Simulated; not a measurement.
# AlNi2: convergence and cost

An exercise on one series of results from a longer session: the logs are not shown, and one member is left open.

Program: an electronic-structure code. Level of theory: DFT r2SCAN, scalar-relativistic, plane waves, PAW for the base; runs at other levels say so in their headings and inputs. These are calculated values, not measurements.

1 further run of the same task is left out (set aside as unsound or not needed). Runs told in other sessions of the task aren't counted.

## The system as given

The structure is trigonal, space group P-3m1 (No. 164). The conventional cell has a = 3.974 Å, b = 3.974 Å, c = 4.904 Å, α = 90.00°, β = 90.00°, γ = 120.00°. Al (site symmetry 3m) has 8 Ni at 2.37 to 2.48 Å in its first shell of neighbours. Around Ni (site symmetry 3m) lie 5 Al at 2.37 to 2.48 Å and 3 Ni at 2.47 Å. Around Ni (site symmetry -3m) lie 8 Ni at 2.45 to 2.47 Å and 6 Al at 2.75 Å. Ni (site symmetry -3m) is surrounded by 8 Ni at 2.45 to 2.77 Å and 6 Al at 2.48 Å.

Coordinates:

```
Al Ni
1.0
     3.97400    0.00000    0.00000
    -1.98700    3.44159    0.00000
     0.00000    0.00000    4.90426
Al Ni
2 4
Direct
  0.33333 0.66667 0.18987
  0.66667 0.33333 0.81013
  0.33333 0.66667 0.68511
  0.66667 0.33333 0.31489
  0.00000 0.00000 0.50000
  0.00000 0.00000 0.00000
```

The structure comes from the Materials Project (structure only); it is used as listed.

## The base run, which the others are set against

input.yaml reads:

```yaml
crystal:
  lattice:
    - [3.9740030242, 0.0, 0.0]
    - [-1.9870015121, 3.4415875737, 0.0]
    - [0.0, 0.0, 4.90425882]
  atoms:
    - { symbol: Al, position: [0.33333333, 0.66666667, 0.18987406] }
    - { symbol: Al, position: [0.66666667, 0.33333333, 0.81012594] }
    - { symbol: Ni, position: [0.33333333, 0.66666667, 0.68511004] }
    - { symbol: Ni, position: [0.66666667, 0.33333333, 0.31488996] }
    - { symbol: Ni, position: [0.0, 0.0, 0.5] }
    - { symbol: Ni, position: [0.0, 0.0, 0.0] }
basis:
  ecutwfc: 500
kpoints:
  mp_grid: { grid: [12, 12, 8] }
hamiltonian:
  xc: r2scan
scf:
  occupations: { method: gaussian, width: 0.1 }
output:
  forces: true
  stress: true
  eigenvalues: true
  populations: true
  write_density: true
  write_potential: true
  elf: true
  volumetric_format: npy
```

It was run beforehand and gave: -4077.4821 eV/atom at zero smearing, pressure 0.65 GPa, largest force 0.010 eV/Å, no gap on the mesh, in 12 SCF cycles and 23 s.

The first run:

input.yaml reads:

```yaml
crystal:
  lattice:
    - [3.9740030242, 0.0, 0.0]
    - [-1.9870015121, 3.4415875737, 0.0]
    - [0.0, 0.0, 4.90425882]
  atoms:
    - { symbol: Al, position: [0.3333333333, 0.6666666667, 0.18987406] }
    - { symbol: Al, position: [0.6666666667, 0.3333333333, 0.81012594] }
    - { symbol: Ni, position: [0.3333333333, 0.6666666667, 0.68511004] }
    - { symbol: Ni, position: [0.6666666667, 0.3333333333, 0.31488996] }
    - { symbol: Ni, position: [0.0, 0.0, 0.5] }
    - { symbol: Ni, position: [0.0, 0.0, 0.0] }
basis:
  ecutwfc: 420
kpoints:
  mp_grid: { grid: [12, 12, 8] }
hamiltonian:
  xc: lda
scf:
  occupations: { method: gaussian, width: 0.1 }
output:
  forces: true
  stress: true
  eigenvalues: true
relax:
  adjacent_minimum: "off"
  f_tol: 0.01
  max_steps: 60
  cell: { stress_tol: 0.05 }
```

Launch:

```
dft run input.yaml --threads 1 --pin off --max-ram 2560MiB --backend cpu --events-out ev --progress --plain --runs-dir out
```

Among the steps run: Relaxation, functional: LDA; Relaxation, functional: PBEsol; Relaxing with functional PBE; Relaxing with functional r2SCAN.

One of the session's tables, all rows but one given; the rest of the session is left out.

It belongs to the step «What the functional of a full relaxation changes». 

| functional | a (Å) | c (Å) | volume (Å³/atom) |
| --- | --- | --- | --- |
| LDA | 3.932 | 4.854 | 10.83 |
| PBEsol | 3.975 | 4.906 | 11.19 |
| PBE | ? | ? | ? |
| r2SCAN | 3.979 | 4.909 | 11.22 |

**Question.** Estimate the row for PBE.

As computed: a (Å): 4.024; c (Å): 4.971; volume (Å³/atom): 11.62. In the column «a (Å)» it is the highest.

To keep in mind: The final runs have no spin polarisation, so a magnetic state may lie lower.

Wall times with 6 atoms in the input, where recorded: PBEsol cell relaxation, 37 s; LDA cell relaxation, 38 s; PBE cell relaxation, 43 s; r2SCAN single point, 56 s; r2SCAN cell relaxation, 63 s. They ran on one thread of AMD EPYC 9R45 (Zen 5) or Intel Xeon Platinum 8488C (Sapphire Rapids). This isn't a like-for-like benchmark. The hosts were shared, and the program was a development build.
